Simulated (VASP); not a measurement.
# MgSe: G0W0 on PBE, by k mesh and long-wave term of the screening

MgSe, Fm-3m (no. 225), 2 atoms in the cell. PBE, GW; PAW potentials Se_GW, Mg_GW (PBE set).

| k mesh | Long-wave term of the screening | Quasiparticle gap on the mesh (eV) | Gap of the starting point on the mesh (eV) | Quasiparticle gap at the zone centre (eV) | Starting gap at the zone centre (eV) | Correction of the gap between the band edges on the mesh (eV) | Time (s) |
|---|---|---|---|---|---|---|---|
| 3 × 3 × 3 | perturbation theory (k.p) | 3.88 | 2.54 | 3.88 | 2.54 | 1.34 | 14 |
| 3 × 3 × 3 | finite differences along k (LPEAD) | 4.18 | 2.54 | 4.18 | 2.54 | 1.64 | 12 |
| 4 × 4 × 4 | perturbation theory (k.p) | ? | ? | ? | ? | ? | 16 |
| 4 × 4 × 4 | finite differences along k (LPEAD) | 3.11 | 1.77 | 4.07 | 2.57 | 1.35 | 18 |
| 6 × 6 × 6 | perturbation theory (k.p) | 3.04 | 1.80 | 3.96 | 2.58 | 1.24 | 72 |
| 6 × 6 × 6 | finite differences along k (LPEAD) | 3.06 | 1.80 | 3.99 | 2.58 | 1.26 | 88 |

What would be expected in the open row?

Answer: Quasiparticle gap on the mesh (eV): 2.98, Gap of the starting point on the mesh (eV): 1.77, Quasiparticle gap at the zone centre (eV): 3.94, Starting gap at the zone centre (eV): 2.57, Correction of the gap between the band edges on the mesh (eV): 1.21.

Limits: rows 1, 2: the gaps are those between levels on the mesh, so a band edge that lies off it isn't seen; an odd mesh misses the points of the zone boundary, where band edges often lie; rows 3, 4, 5, 6: the gaps are those between levels on the mesh, so a band edge that lies off it isn't seen.

## Input of the first row

INCAR.step1:
```
PREC = Accurate ; ENCUT = 300
ISMEAR = 0 ; SIGMA = 0.05
LASPH = True ; LREAL = False
GGA = PE ; ALGO = Normal
EDIFF = 1E-8 ; NELM = 150
LWAVE = True ; LCHARG = False
KPAR = 4
```

INCAR.step2, as INCAR.step1 but for:
```
- ALGO = Normal
- NELM = 150
+ ALGO = Exact
+ NELM = 1
+ ISTART = 1
+ NBANDS = 116
+ LOPTICS = True
```

INCAR.step3:
```
PREC = Accurate ; ENCUT = 300
ISMEAR = 0 ; SIGMA = 0.05
LASPH = True ; LREAL = False
GGA = PE ; ALGO = EVGW0
NBANDS = 116 ; NBANDSGW = 8
ENCUTGW = 130 ; NOMEGA = 50
PRECFOCK = Fast ; ISTART = 1
LWAVE = False ; LCHARG = False
NELMGW = 1 ; OMEGAMAX = 20
KPAR = 4
```

KPOINTS:
```
k-points
0
Gamma
  3 3 3
```

POSCAR:
```
MgSe
1.0
    0.0000000000      2.7255000000      2.7255000000
    2.7255000000      0.0000000000      2.7255000000
    2.7255000000      2.7255000000      0.0000000000
Se Mg
1 1
Direct
    0.5000000000      0.5000000000      0.5000000000
    0.0000000000      0.0000000000      0.0000000000
```

Commands (each step's output is kept before the next begins):
```
cat potpaw_PBE.64/Se_GW/POTCAR potpaw_PBE.64/Mg_GW/POTCAR > POTCAR
cp INCAR.step1 INCAR
mpirun -np 4 vasp_std > vasp.out
cp INCAR.step2 INCAR
mpirun -np 4 vasp_std > vasp.out
cp INCAR.step3 INCAR
mpirun -np 4 vasp_std > vasp.out
```

Changes of the last row against the first:
```
(step 2)
+ LPEAD = True
(KPOINTS)
-  3 3 3
+  6 6 6
```

VASP 6.6.1 took 14 s on 4 cores (Intel Xeon 6975P-C (Granite Rapids)), a shared host.
